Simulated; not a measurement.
# ⁸¹Br NMR of the central transition in InSn₂Br₅

Cell: a Materials Project structure (computed, not necessarily an observed phase), taken as it stands.

Space group I4/mcm (No. 140); a = 8.3977, c = 14.6189 Å.

```csv
site,Wyckoff,site symmetry,x,y,z
In,4a,422,0.0000,0.0000,0.2500
Sn,8h,m.2m,0.3217,0.1783,0.0000
Br7,16l,..m,0.8367,0.3367,0.3630
Br13,4c,4/m..,0.0000,0.0000,0.0000
```

One atom of each set is listed; the run and its k-mesh use a cell of 16 atoms with edges of 9.42, 9.42, 9.42 Å.

All values are calculated (DFT, r2SCAN, plane waves and PAW, scalar-relativistic, 500 eV cutoff, Γ-centred 5×5×5 k-points, Fermi–Dirac smearing 0.02 eV), not measured.

⁸¹Br has I = 3/2 and Q = 257.9 mb (Pyykkö 2018); at 23.5 T its Larmor frequency is ν₀ = 271.2 MHz. Only the quadrupole interaction is simulated: positions count from each site's isotropic chemical shift, and shift anisotropy, dipolar and J coupling are left out.

Question: What does the ⁸¹Br spectrum (static powder) show for each site?

Answer: 

```csv
site,first shell,C_Q (MHz),η,P_Q (MHz),δ_QIS (ppm),breadth (kHz)
Br7,1 Sn at 2.75 Å,106,0.12,107,-3872,6016
Br13,"4 Sn at 3.09 Å, 2 In at 3.65 Å",-117,0.00,117,-4670,6595
```

δ_QIS = −(ν_Q²/30ν₀²)[I(I+1) − 3/4](1 + η²/3) × 10⁶ ppm with ν_Q = 3|C_Q|/[2I(2I−1)]; it falls as 1/B₀² in ppm, and the breadth as 1/B₀ in kHz.

An axis of threefold or higher order runs through Br13, so V_zz lies along it and η is zero. At Br7 V_zz points along its bond to Sn (within 3°).

With ν_Q/ν₀ up to 0.22, terms beyond second order are no longer negligible.

Without spin–orbit coupling (the program notes it for In and Sn) the gradients can shift by some per cent, and by up to a factor of two, as the program warns.

Hardware: 1 thread of Arm Neoverse V1 (aarch64; 8 cores open to the job, memory cap 2.5 GiB, no GPU), a shared host with a load of 0.5 a core. Wall time 3 min, CPU time 3 min, peak memory 2.1 GiB.
